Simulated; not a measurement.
**SrC2: the effect of functional**

The system is SrC2.

```
Sr C
1.0
    -2.04334    2.04334    3.36029
     2.04334   -2.04334    3.36029
     2.04334    2.04334   -3.36029
Sr C
1 2
Direct
  0.00000 0.00000 0.00000
  0.58800 0.58800 0.00000
  0.41200 0.41200 0.00000
```

The cell isn't the ideal one: volume scaled by 0.98.

Alike in all runs:

* Program: an electronic-structure code
* Task: single point
* Potentials or basis: all-electron LAPW, scalar-relativistic
* Basis error allowed: 0.002 eV/atom
* k mesh: 9 × 9 × 9
* Occupations: fermi-dirac, width 0.05 eV
* Spin: no spin polarisation

| functional | cutoff | gap on the mesh (eV) | pressure (GPa) | largest force (eV/Å) |
| --- | --- | --- | --- | --- |
| LDA | 701 eV (chosen from the basis error) | 1.79 | 4.3 | 6.84 |
| PBEsol | 697 eV (chosen from the basis error) | 1.82 | 6.9 | 7.44 |
| r2SCAN | 695 eV (chosen from the basis error) | ? | ? | ? |

**Question.** What does the run with functional r2SCAN give?

**Answer.** gap on the mesh 2.28 eV; pressure 8.0 GPa; largest force 6.77 eV/Å.

Caveats: an odd mesh through Γ misses points on the zone boundary, where band edges often lie; forces of over 1 eV/Å show positions far from the minimum, so gaps and moduli don't describe the material at rest.

Runs at the PBE level aren't shown here.

Wall time of the runs with 3 atoms in the input: LDA single point, 52 s; PBEsol single point, 54 s; r2SCAN single point, 56 s. They ran on 2 threads of Arm Neoverse V1. Launch command: `dft run input.yaml --threads 2 --pin off --max-ram 6144MiB --backend cpu --events-out ev --progress --plain --runs-dir out`. This isn't a like-for-like benchmark. The hosts were shared with other jobs. The program was a development build.
